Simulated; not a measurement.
87Sr NMR of the central transition in Sr3GeO5

Cell: a Materials Project structure (computed, not necessarily an observed phase), taken as it stands.

Space group P4/ncc:1 (No. 130); a = 6.9626, c = 11.3418 Å.

| site | Wyckoff | site symmetry | x | y | z |
| --- | --- | --- | --- | --- | --- |
| Sr1 | 4c | 4.. | 0.0000 | 0.5000 | 0.9926 |
| Sr3 | 8f | ..2 | 0.1816 | 0.1816 | 0.2500 |
| Ge | 4b | -4.. | 0.0000 | 0.0000 | 0.0000 |
| O17 | 4c | 4.. | 0.0000 | 0.5000 | 0.2557 |
| O19 | 16g | 1 | 0.1397 | 0.1412 | 0.9026 |

One atom of each set is listed.

Level of theory: DFT, r2SCAN, plane waves and PAW, scalar-relativistic, 500 eV cutoff, Γ-centred 3×3×2 k-points, Fermi–Dirac smearing 0.02 eV.

87Sr has I = 9/2 and Q = 305.0 mb (Pyykkö 2018); at 14.1 T its Larmor frequency is ν₀ = 26.1 MHz. Only the quadrupole interaction is simulated: positions count from each site's isotropic chemical shift, and shift anisotropy, dipolar and J coupling are left out.

Q: Simulate the second-order pattern (static powder, Gaussian broadening 30 kHz) of site Sr3 (8 O at 2.46–2.85 Å).

A: The calculation gives C_Q = -63.9 MHz and η = 0.17, so ν_Q = 2.66 MHz and the centre of gravity lies at -8415 ppm (-220 kHz).

(offset (kHz), height): (-935.5, 0), (-897.7, 0), (-859.8, 14), (-821.9, 48), (-784.0, 53), (-746.2, 57), (-708.3, 62), (-670.4, 69), (-632.6, 83), (-594.7, 100), (-556.8, 77), (-518.9, 65), (-481.1, 59), (-443.2, 55), (-405.3, 52), (-367.4, 50), (-329.6, 48), (-291.7, 46), (-253.8, 45), (-215.9, 45), (-178.1, 44), (-140.2, 44), (-102.3, 44), (-64.4, 44), (-26.6, 44), (11.3, 37), (49.2, 34), (87.1, 36), (124.9, 38), (162.8, 40), (200.7, 43), (238.6, 47), (276.4, 54), (314.3, 66), (352.2, 97), (390.1, 77), (427.9, 53), (465.8, 15), (503.7, 0), (541.6, 0)

The largest force is 0.4 eV/Å, so the atoms aren't at the calculated equilibrium and relaxing them would move these values. Without spin–orbit coupling (the program notes it for Sr) the gradients can shift by some per cent, and by up to a factor of two, as the program warns.

The run behind this (36 atoms in its input) needed 2.8 min of wall time on one thread of Arm Neoverse V2. The command was `dft run input.yaml --threads 1 --pin off --max-ram 2560MiB --backend cpu --events-out ev --progress --plain --runs-dir out`. The host was shared, so the time is rough. The program was a development build.
